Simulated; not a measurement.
Na3YCl6 (R-3) from a database structure was relaxed with 4 functionals in a PAW code, cell and atoms free, the symmetry of the start kept (meshes: PBE 4×4×4, r2SCAN 4×4×4, PBEsol 4×4×4, LDA 4×4×4). Spin-unpolarised throughout; all numbers are computed.

The PBEsol result:
```cif
data_structure
_symmetry_space_group_name_H-M 'R-3:H'
_symmetry_Int_Tables_number 148
_cell_length_a 7.0296
_cell_length_b 7.0296
_cell_length_c 18.4948
_cell_angle_alpha 90.000
_cell_angle_beta 90.000
_cell_angle_gamma 120.000
_cell_volume 791.49
loop_
_atom_site_label
_atom_site_type_symbol
_atom_site_symmetry_multiplicity
_atom_site_Wyckoff_symbol
_atom_site_fract_x
_atom_site_fract_y
_atom_site_fract_z
_atom_site_occupancy
Na1 Na 6 c 0.66667 0.33333 0.13451 1
Na2 Na 3 b 0.33333 0.66667 0.16667 1
Y1 Y 3 a 0.00000 0.00000 0.00000 1
Cl1 Cl 18 f 0.97337 0.35601 0.24703 1
```

Space group R-3 (No. 148), trigonal; conventional cell a = 7.030 Å, c = 18.495 Å, 26.38 Å³ an atom. Na has 6 Cl at 2.75–2.94 Å; Na has 6 Cl at 2.80 Å; Y has 6 Cl at 2.62 Å; Cl has 1 Y at 2.62 Å and 3 Na at 2.75–2.94 Å.

(1) Order the functionals by the relaxed volume, smallest first.
A. r2SCAN
B. PBE
C. PBEsol
D. LDA

(2) What lattice does r2SCAN give?

(3) How does the cell change with PBE?

(4) Held at the r2SCAN cell, what mean stress does LDA find, and does its sign point to its own minimum?

Answers

(1) D (24.58 Å³/atom), C (26.38 Å³/atom), A (26.55 Å³/atom), B (27.63 Å³/atom).

(2) a = 7.004 Å, c = 18.751 Å; the volume differs by +0.7 % from PBEsol's. Na has 6 Cl at 2.74–2.95 Å; Na has 6 Cl at 2.80 Å; Y has 6 Cl at 2.64 Å (further sites aren't listed).

(3) a = 7.123 Å, c = 18.864 Å; the volume differs by +4.7 % from PBEsol's. Na has 6 Cl at 2.78–3.00 Å; Na has 6 Cl at 2.86 Å; Y has 6 Cl at 2.65 Å (further sites aren't listed).

(4) Yes. LDA -2.22 GPa, and its relaxed volume is -7.5 % from r2SCAN's. Compression counts positive, so a positive stress asks for a larger cell.

Wall times with 10 atoms in the input: LDA single point, 2.1 s; PBE band structure, 4 s; PBEsol relaxation, 7.4 s; PBE relaxation, 7.6 s; LDA relaxation, 11 s; r2SCAN relaxation, 23 s. They ran on 4 threads of Intel Xeon 6975P-C (Granite Rapids). Launch command: `dft run input.yaml --threads 4 --pin off --max-ram 7372MiB --backend cpu --events-out ev --progress --plain --runs-dir out`. This isn't a like-for-like benchmark. The hosts were shared, and the program was a development build.
